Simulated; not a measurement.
cyclopentadiene on the (100) surface of SrO, space group Fm-3m (No. 225) (top face towards +c; held atoms: 1, 2, 3, 4, 5, 6, 7, 8), one molecule per 53.0 Å². Starting structure (flat, lowest atom H over a top Sr site; the molecule's atoms stand last):

```xyz
35
Lattice="7.2816 0.0000 0.0000 0.0000 7.2816 0.0000 0.0000 0.0000 24.9858" Properties=species:S:1:pos:R:3 pbc="T T T"
Sr    1.8204    1.8204    8.0000
Sr    1.8204    5.4612    8.0000
Sr    5.4612    1.8204    8.0000
Sr    5.4612    5.4612    8.0000
O     3.6408    3.6408    8.0000
O     3.6408    0.0000    8.0000
O     0.0000    3.6408    8.0000
O     0.0000    0.0000    8.0000
Sr    3.6408    3.6408   10.5348
Sr    3.6408    0.0000   10.5348
Sr    0.0000    3.6408   10.5348
Sr    0.0000    0.0000   10.5348
O     5.4612    5.4612   10.5470
O     5.4612    1.8204   10.5470
O     1.8204    5.4612   10.5470
O     1.8204    1.8204   10.5470
Sr    5.4612    5.4612   13.0931
Sr    5.4612    1.8204   13.0931
Sr    1.8204    5.4612   13.0931
Sr    1.8204    1.8204   13.0931
O     0.0000    0.0000   13.0432
O     0.0000    3.6408   13.0432
O     3.6408    0.0000   13.0432
O     3.6408    3.6408   13.0432
C     2.3587    2.1358   16.8715
C     3.7594    1.6188   16.8715
C     4.6221    2.6210   16.8715
C     3.8888    3.8728   16.8715
C     2.5927    3.6104   16.8715
H     1.8204    1.8204   17.7900
H     1.8204    1.8204   15.9531
H     4.0390    0.5735   16.8715
H     5.6988    2.5153   16.8715
H     4.3231    4.8637   16.8715
H     1.8177    4.3654   16.8715
```

The calculation used DFT PBE+D3(BJ), scalar-relativistic, plane waves, PAW. Settings: cutoff 420 eV, Γ-centred mesh 2×2×1 on the computed 35-atom cell, Gaussian smearing of 0.05 eV; no spin polarisation. The cell repeats along c with a dipole correction in the vacuum.

E_ads is per molecule, from the clean relaxed slab and the free relaxed molecule; negative means bound; no zero-point or thermal terms, forces under 0.04 eV/Å, and the free molecule is spin-polarised where open-shell. Heights count from the highest slab atom.

Q: How strongly does it adsorb?

A: -1.74 eV.

Q: Does the molecule survive, and how close does it come to the surface?

A: It splits into H + H5C5. Its lowest atom lies 0.75 Å over the highest slab atom; shortest contacts H–O 0.98 Å, H–Sr 2.73 Å, H–Sr 2.73 Å.

Q: How does the dipole along +c change?

A: The dipole changes by -0.550 e·Å a cell.

Each end is the local minimum that its start leads to. The pieces were run without spin polarisation.

Wall time of the runs, where recorded: PBE+D3(BJ) cell relaxation (2 atoms), 1.1 s; PBE+D3(BJ) single point (3 runs, 11 to 35 atoms), 4.1 to 19 s each; PBE+D3(BJ) relaxation (5 runs, 11 to 35 atoms), 22 s to 15 min each. They ran on 4 threads of Arm Neoverse V2. Launch command of the longest: `dft run input.yaml --threads 4 --pin off --max-ram 10240MiB --backend cpu --events-out ev --progress --plain --runs-dir out`. The times give a sense of scale, and aren't a controlled comparison. The hosts were shared, and the program was a development build.
